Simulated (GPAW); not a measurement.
# Fe (Im-3m) in GPAW: notebook

Aim: see how the results for Fe move with the level of theory and the settings. Levels: BLYP, PBE. Tasks: relaxation of cell and atoms, single point.

All numbers are computed with GPAW 26.7.0; they aren't measurements. Logs are shortened: lines on timing, memory, paths and dates and some standing lists are left out, and cuts for length are marked. The log counts tension as positive stress, the text compression.

## (1) Starting point

It takes space group Im-3m (No. 229, cubic). The conventional cell has a = 2.886 Å, b = 2.886 Å, c = 2.886 Å, α = 90.00°, β = 90.00°, γ = 90.00°. Fe (site symmetry m-3m) is surrounded by 8 Fe at 2.50 Å.

## (2) Relaxation of cell and atoms, BLYP, collinear spin, ferromagnetic start

Contents of run.py:

```python
from ase.filters import FrechetCellFilter
from ase.io import read, write
from ase.optimize import LBFGS
from gpaw import GPAW, PW, setup_paths

setup_paths.insert(0, '.')

atoms = read('Fe.xyz')
atoms.set_initial_magnetic_moments([3.0])

calc = GPAW(mode=PW(600),
            xc='BLYP',
            kpts={'size': (13, 13, 13), 'gamma': True},
            occupations={'name': 'fermi-dirac', 'width': 0.05},
            nbands=12,
            convergence={'density': 1e-05, 'forces': 0.0001},
            eigensolver='davidson',
            maxiter=150,
            txt='gpaw.txt')
atoms.calc = calc
opt = LBFGS(FrechetCellFilter(atoms), trajectory='relax.traj', logfile='-')
done = opt.run(fmax=0.02, steps=40)
calc.write('gs.gpw')
write('result.traj', atoms)
print('Converged:', done)
print('Cell:', atoms.cell.cellpar().round(4))
print('Volume:', round(atoms.get_volume(), 4))
print(atoms.get_scaled_positions().round(5))
```

Contents of Fe.xyz:

```xyz
1
Lattice="-1.4430000000 1.4430000000 1.4430000000 1.4430000000 -1.4430000000 1.4430000000 1.4430000000 1.4430000000 -1.4430000000" Properties=species:S:1:pos:R:3 pbc="T T T"
Fe     0.0000000000      0.0000000000      0.0000000000
```

Potentials or basis: PAW data sets generated in the run's folder for this functional, pw.

The run is started by

```bash
$ gpaw-setup -f BLYP Fe
$ OMP_NUM_THREADS=1 python run.py
```

gpaw.txt:

```text
__  _  _
 | _ |_)|_||  |
 |__||  | ||/\| - 26.7.0

Input parameters:
  mode=PW(ecut=600.0),
  convergence={'density': 1e-05, 'forces': 0.0001},
  eigensolver=Davidson(niter=2),
  kpts=MonkhorstPack(size=(13, 13, 13), gamma=True),
  maxiter=150,
  nbands=12,
  occupations=Occupations(name='fermi-dirac', width=0.05),
  xc=XC(name='BLYP')

Diagonalizing LCAO Hamiltonian
Converting LCAO to pw mode

       Fe

Atoms  # Å, Bohr magnetons
|   | symbol |        x |        y |        z |    initial magnetic moments |
|---|--------|----------|----------|----------|-----------------------------|
| 0 |     Fe | 0.000000 | 0.000000 | 0.000000 | ( 0.0000,  0.0000,  3.0000) |

Unit cell  # Å
| periodic |         x |         y |         z |  lengths |     angles |
|----------|-----------|-----------|-----------|----------|------------|
|      yes | -1.443000 |  1.443000 |  1.443000 | 2.499349 | 109.471221 |
|      yes |  1.443000 | -1.443000 |  1.443000 | 2.499349 | 109.471221 |
|      yes |  1.443000 |  1.443000 | -1.443000 | 2.499349 | 109.471221 |
[... 163 lines left out ...]
SCF iterations
|iter     | |      energy | eigst |  dens |force |  magmom |
|---------|-|-------------|-------|-------|------|---------|
|iter:   1| |   -7.792395 | +0.15 |       |      |  +3.0054|
|iter:   2| |   -7.811722 | -1.26 | -1.10 |      |  +2.9804|
|iter:   3| |   -7.944858 | -1.74 | -1.12 |      |  +2.5926|
|iter:   4| |   -7.916047 | -2.08 | -1.30 |      |  +2.6164|
|iter:   5| |   -7.935865 | -2.38 | -1.34 |      |  +2.3701|
|iter:   6| |   -7.939633 | -3.20 | -1.94 |      |  +2.2319|
|iter:   7| |   -7.941780 | -3.37 | -1.84 |      |  +2.1688|
|iter:   8| |   -7.941932c| -3.93 | -2.34 |      |  +2.1755|
|iter:   9| |   -7.941917c| -5.19 | -2.55 |      |  +2.1767|
|iter:  10| |   -7.941901c| -4.90 | -2.77 |      |  +2.1813|
|iter:  11| |   -7.941899c| -6.20 | -4.12 |      |  +2.1818|
|iter:  12| |   -7.941899c| -6.88 | -5.09c|      |  +2.1818|
|iter:  13| |   -7.941899c| -7.44c| -5.27c|      |  +2.1818|
|iter:  14| |   -7.941899c| -8.22c| -5.30c|-22.84c|  +2.1818|

Converged in 14 steps
Energy contributions relative to reference atoms: (reference = -34628.273194)
[... 39 lines left out ...]
No gap
No difference between direct/indirect transitions

Stress tensor  # eV/Ang^3
|        x |         y |         z |
|----------|-----------|-----------|
| 0.019593 |  0.000000 |  0.000000 |
| 0.000000 |  0.019593 | -0.000000 |
| 0.000000 | -0.000000 |  0.019593 |

Forces  # eV/Ang
|       x |        y |       z |
|---------|----------|---------|
| 0.00000 | -0.00000 | 0.00000 |  # Fe   0

Interpolating wave functions to new cell

       Fe

Atoms  # Å, Bohr magnetons
|   | symbol |        x |         y |        z |    initial magnetic moments |
|---|--------|----------|-----------|----------|-----------------------------|
| 0 |     Fe | 0.000000 | -0.000000 | 0.000000 | ( 0.0000,  0.0000,  2.2257) |

Unit cell  # Å
| periodic |         x |         y |         z |  lengths |     angles |
|----------|-----------|-----------|-----------|----------|------------|
|      yes | -1.438154 |  1.438154 |  1.438154 | 2.490956 | 109.471221 |
|      yes |  1.438154 | -1.438154 |  1.438154 | 2.490956 | 109.471221 |
|      yes |  1.438154 |  1.438154 | -1.438154 | 2.490956 | 109.471221 |
[... 163 lines left out ...]
SCF iterations
|iter     | |      energy | eigst |  dens |force |  magmom |
|---------|-|-------------|-------|-------|------|---------|
|iter:   1| |   -7.946304 |       |       |      |  +2.1818|
|iter:   2| |   -7.945342 | -4.49 | -1.88 |      |  +2.1807|
|iter:   3| |   -7.943494c| -3.29 | -1.95 |      |  +2.1734|
|iter:   4| |   -7.943533c| -4.83 | -2.72 |      |  +2.1712|
|iter:   5| |   -7.943611c| -4.45 | -2.83 |      |  +2.1639|
|iter:   6| |   -7.943614c| -5.28 | -3.36 |      |  +2.1628|
|iter:   7| |   -7.943622c| -6.36 | -3.60 |      |  +2.1608|
|iter:   8| |   -7.943623c| -7.28 | -4.33 |      |  +2.1607|
|iter:   9| |   -7.943623c| -7.76c| -4.31 |      |  +2.1605|
|iter:  10| |   -7.943623c| -8.70c| -5.54c|      |  +2.1605|
|iter:  11| |   -7.943623c| -9.17c| -5.93c|-23.54c|  +2.1605|

Converged in 11 steps
Energy contributions relative to reference atoms: (reference = -34628.273194)
[... 39 lines left out ...]
No gap
No difference between direct/indirect transitions

Stress tensor  # eV/Ang^3
|         x |        y |         z |
|-----------|----------|-----------|
|  0.010012 | 0.000000 | -0.000000 |
|  0.000000 | 0.010012 |  0.000000 |
| -0.000000 | 0.000000 |  0.010012 |

Forces  # eV/Ang
|        x |        y |       z |
|----------|----------|---------|
| -0.00000 | -0.00000 | 0.00000 |  # Fe   0

Interpolating wave functions to new cell

       Fe

Atoms  # Å, Bohr magnetons
|   | symbol |        x |         y |        z |    initial magnetic moments |
|---|--------|----------|-----------|----------|-----------------------------|
| 0 |     Fe | 0.000000 | -0.000000 | 0.000000 | ( 0.0000,  0.0000,  2.2041) |

Unit cell  # Å
| periodic |         x |         y |         z |  lengths |     angles |
|----------|-----------|-----------|-----------|----------|------------|
|      yes | -1.433209 |  1.433209 |  1.433209 | 2.482391 | 109.471221 |
|      yes |  1.433209 | -1.433209 |  1.433209 | 2.482391 | 109.471221 |
|      yes |  1.433209 |  1.433209 | -1.433209 | 2.482391 | 109.471221 |
[... 163 lines left out ...]
SCF iterations
|iter     | |      energy | eigst |  dens |force |  magmom |
|---------|-|-------------|-------|-------|------|---------|
|iter:   1| |   -7.946796 |       |       |      |  +2.1605|
|iter:   2| |   -7.945842 | -4.48 | -1.89 |      |  +2.1596|
|iter:   3| |   -7.943990c| -3.29 | -1.96 |      |  +2.1531|
|iter:   4| |   -7.944027c| -4.82 | -2.73 |      |  +2.1511|
|iter:   5| |   -7.944099c| -4.45 | -2.84 |      |  +2.1447|
|iter:   6| |   -7.944101c| -5.26 | -3.41 |      |  +2.1437|
|iter:   7| |   -7.944107c| -6.25 | -3.64 |      |  +2.1420|
|iter:   8| |   -7.944108c| -7.13 | -4.39 |      |  +2.1420|
|iter:   9| |   -7.944108c| -7.69c| -4.35 |      |  +2.1419|
|iter:  10| |   -7.944108c| -8.52c| -5.56c|      |  +2.1419|
|iter:  11| |   -7.944108c| -8.95c| -5.94c|-23.18c|  +2.1419|

Converged in 11 steps
Energy contributions relative to reference atoms: (reference = -34628.273194)
[... 39 lines left out ...]
No gap
No difference between direct/indirect transitions

Stress tensor  # eV/Ang^3
|         x |         y |         z |
|-----------|-----------|-----------|
| -0.000692 | -0.000000 |  0.000000 |
| -0.000000 | -0.000692 | -0.000000 |
|  0.000000 | -0.000000 | -0.000692 |

Forces  # eV/Ang
|        x |        y |        z |
|----------|----------|----------|
| -0.00000 | -0.00000 | -0.00000 |  # Fe   0

# Writing to gs.gpw (mode='')
```

It took 54 s on 1 thread of Arm Neoverse V1, shared host; peak memory 0.16 GiB.

Results:

```yaml
Free_energy: -7.9487 eV
Relaxed_volume: 11.78 Å³/atom
Relaxed_cell: a = 2.482 Å, b = 2.482 Å, c = 2.482 Å, α = 109.47°, β = 109.47°, γ = 109.47°
Space_group_after_relaxing_to_0.05_Å: Im-3m (No. 229)
Energy_gained_by_relaxing: 2.2 meV/atom
Ionic_steps: 3
Pressure_after_relaxing: 0.1 GPa
Band_gap_on_the_k_mesh: none (metal or under the smearing width)
Net_moment: 2.14 μB per cell
Site_moments: Fe +2.18 μB
```

Step by step:
```csv
step,energy change (eV),largest force (eV/Å),pressure (GPa),volume (Å³)
1,0.0000,0.0000,-3.14,12.02
2,-0.0017,0.0000,-1.60,11.90
3,-0.0022,0.0000,0.11,11.78
```

Final structure:
```
Fe
1.0
    -1.43321    1.43321    1.43321
     1.43321   -1.43321    1.43321
     1.43321    1.43321   -1.43321
Fe
1
Direct
  0.00000 0.00000 0.00000
```

Caveat: each step starts from the last one's moments, so a moment once lost doesn't come back; the real-space grid changes only in steps as the cell moves.

## (3) Single point, PBE, collinear spin, ferromagnetic start

Contents of run.py:

```python
from ase import Atoms
from ase.dft.bandgap import bandgap
from ase.io import write
from ase.units import GPa
from gpaw import GPAW, PW

atoms = Atoms(['Fe'],
              cell=[[-1.443, 1.443, 1.443],
                    [1.443, -1.443, 1.443],
                    [1.443, 1.443, -1.443]],
              scaled_positions=[[0.0, 0.0, 0.0]],
              pbc=True)
atoms.set_initial_magnetic_moments([3.0])

calc = GPAW(mode=PW(600),
            xc='PBE',
            kpts={'size': (13, 13, 13), 'gamma': True},
            occupations={'name': 'methfessel-paxton', 'order': 0, 'width': 0.012},
            nbands=12,
            convergence={'density': 1e-05, 'energy': 1e-05},
            maxiter=150,
            txt='gpaw.txt')
atoms.calc = calc
energy = atoms.get_potential_energy()
forces = atoms.get_forces()
stress = atoms.get_stress()
calc.write('gs.gpw')
write('result.traj', atoms)
print(f'Energy: {energy:.6f} eV')
print('Forces (eV/A):')
print(forces.round(4))
print('Stress (GPa):', (stress / GPa).round(3))
print('Moments:', calc.get_magnetic_moments().round(3))
print('Fermi level:', round(calc.get_fermi_level(), 4), 'eV')
print(f'Gap: {bandgap(calc)[0]:.4f} eV, direct: {bandgap(calc, direct=True)[0]:.4f} eV')
```

Potentials or basis: GPAW PAW data sets (gpaw-data 1.2.1), pw.

The run is started by

```bash
$ OMP_NUM_THREADS=1 python run.py
```

gpaw.txt:

```text
__  _  _
 | _ |_)|_||  |
 |__||  | ||/\| - 26.7.0

Input parameters:
  mode=PW(ecut=600.0),
  convergence={'density': 1e-05, 'energy': 1e-05},
  kpts=MonkhorstPack(size=(13, 13, 13), gamma=True),
  maxiter=150,
  nbands=12,
  occupations=Occupations(name='methfessel-paxton', order=0, width=0.012),
  xc=XC(name='PBE')

Diagonalizing LCAO Hamiltonian
Converting LCAO to pw mode

       Fe

Atoms  # Å, Bohr magnetons
|   | symbol |        x |        y |        z |    initial magnetic moments |
|---|--------|----------|----------|----------|-----------------------------|
| 0 |     Fe | 0.000000 | 0.000000 | 0.000000 | ( 0.0000,  0.0000,  3.0000) |

Unit cell  # Å
| periodic |         x |         y |         z |  lengths |     angles |
|----------|-----------|-----------|-----------|----------|------------|
[... 199 lines left out ...]

Total magnetic moment: (0.000000, 0.000000, 2.246924)

Local magnetic moments
|        x |        y |        z |
|----------|----------|----------|
| 0.000000 | 0.000000 | 2.293031 |  # Fe   0

Fermi level: 9.303
Eigenvalues  # (at kpt = [0.000, 0.000, 0.000])
| band index |      eig [eV] | occ [0-1] |      eig [eV] | occ [0-1] |
|------------|---------------|-----------|---------------|-----------|
|          0 |         1.123 |     1.000 |         1.253 |     1.000 |
|          1 |         7.134 |     1.000 |         9.109 |     1.000 |
|          2 |         7.134 |     1.000 |         9.109 |     1.000 |
|          3 |         7.134 |     1.000 |         9.109 |     1.000 |
|          4 |         8.233 |     1.000 |        11.059 |     0.000 |
|          5 |         8.233 |     1.000 |        11.059 |     0.000 |
|          6 |        33.713 |     0.000 |        33.361 |     0.000 |
|          7 |        33.713 |     0.000 |        33.361 |     0.000 |
|          8 |        33.713 |     0.000 |        33.361 |     0.000 |
|          9 |        34.870 |     0.000 |        36.591 |     0.000 |
|         10 |        34.870 |     0.000 |        36.614 |     0.000 |
|         11 |        34.870 |     0.000 |        38.248 |     0.000 |

No gap
No difference between direct/indirect transitions

Forces  # eV/Ang
|        x |       y |       z |
|----------|---------|---------|
| -0.00000 | 0.00000 | 0.00000 |  # Fe   0

Stress tensor  # eV/Ang^3
|         x |         y |         z |
|-----------|-----------|-----------|
|  0.050144 | -0.000000 | -0.000000 |
| -0.000000 |  0.050144 | -0.000000 |
| -0.000000 | -0.000000 |  0.050144 |

# Writing to gs.gpw (mode='')
```

stdout:

```text
Energy: -9.008269 eV
Forces (eV/A):
[[-0.  0.  0.]]
Stress (GPa): [ 8.034  8.034  8.034 -0.    -0.    -0.   ]
Moments: [2.293]
Fermi level: 9.3035 eV
Gap: 0.0000 eV, direct: 0.0000 eV
```

It took 25 s on 1 thread of Arm Neoverse V1, shared host; peak memory 0.14 GiB.

Results:

* Free energy: -9.0083 eV
* Pressure: -8.0 GPa
* Band gap on the k mesh: none (metal or under the smearing width)
* Net moment: 2.25 μB per cell
* Site moments: Fe +2.29 μB
